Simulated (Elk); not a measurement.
The system is HgI2.

```xyz
6
Lattice="2.3668 -3.7041 0.0000 2.3668 3.7041 0.0000 0.0000 0.0000 13.9430" Properties=species:S:1:pos:R:3 pbc="T T T"
Hg    2.3668    1.1750    7.0259
Hg    2.3668   -1.1750    0.0544
I     2.3668   -0.6897    5.1742
I     2.3668    0.6897   12.1457
I     2.3668    3.0418    8.8789
I     2.3668   -3.0418    1.9074
```

Base run:

| Quantity | Value |
| --- | --- |
| Program | Elk 11.2.3 (patched build) |
| Functional | PBEsol |
| Potentials or basis | APW+lo |
| rgkmax | 8 |
| k mesh | 7 × 7 × 2 |
| Occupations | fermi-dirac, width 0.05 eV |
| Spin | no spin polarisation |

Its results: band gap on the k mesh 2.03 eV, indirect (least direct gap 2.19 eV); largest force 0.154 eV/Å.

Question: The run is repeated on the same cell with these changes: functional from PBEsol to LDA. What comes out?

Answer: Band gap on the k mesh 1.95 eV, indirect (least direct gap 2.08 eV); largest force 0.104 eV/Å.

Caveats: spin-orbit coupling is left out, which moves the levels of the heavy elements.

A k mesh can miss the band edges.

Not every run made on this cell is shown here.

Wall time of the runs with 6 atoms in the input: PBEsol band structure, 5 min; LDA band structure, 5.3 min. They ran on 8 threads of Arm Neoverse V1. Launch command: `OMP_NUM_THREADS=8 elk`. The times give a sense of scale, and aren't a controlled comparison. The hosts were shared with other jobs, which can slow a run.
